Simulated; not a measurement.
# Fe₂B: computed properties

All numbers below come from DFT PBEsol, scalar-relativistic, plane waves, PAW.

Settings: cutoff 420 eV, Γ-centred mesh 10×10×10 on the computed 6-atom cell, Gaussian smearing of 0.10 eV; collinear spin from starting moments 2.04 2.04 2.04 2.04 -0.12 -0.12 μB.

The structure is relaxed at this level of theory with its symmetry kept. Whether it is the stable form of this composition wasn't checked.

```
Fe B
1.0
    -2.43685    2.43685    2.45731
     2.43685   -2.43685    2.45731
     2.43685    2.43685   -2.45731
Fe B
4 2
Cartesian
  1.2184 1.2184 1.2286
  1.2184 -1.2184 3.6860
  1.2184 1.2184 -1.2287
  -1.2184 1.2184 3.6860
  0.0000 0.0000 0.0000
  0.0000 0.0000 2.4573
```

(1) Formation energy from the elements' standard states (uncorrected)?

(2) Density of states at the Fermi level?

(3) Löwdin character within 0.5 eV of the Fermi level?

(4) Bulk modulus?

(5) Its pressure derivative?

(6) Bader charges (e)?

(7) Total moment?

(8) Site moments (μB; atoms counted from 1 over the whole cell)?

Only this magnetic start was tried.

## Answers

(1) +0.047 eV/atom.

(2) 4.49 states/eV per cell.

(3) Fe 3d 88 %.

(4) 225 GPa.

(5) 4.2.

(6) Fe (4 in the cell) 0.28, B (2 in the cell) -0.56.

(7) 7.65 μB per cell.

(8) Fe (atom 1) 1.85, Fe (atom 2) 1.85, Fe (atom 3) 1.85, Fe (atom 4) 1.85, B (atom 5) -0.11, B (atom 6) -0.11.

Cost: 8 of the runs behind this took 0.59 s to 4 min of wall time each (median 2 min), on 1 to 8 threads of Arm Neoverse V2 or Intel Xeon 6975P-C (Granite Rapids), where recorded. Of these: PBEsol cell relaxation, 2 min on one thread; PBEsol fixed-volume relaxation (4 runs), 1.9 to 3.6 min each on one thread. This isn't a like-for-like benchmark. Some hosts were shared with other jobs. The program was a development build.
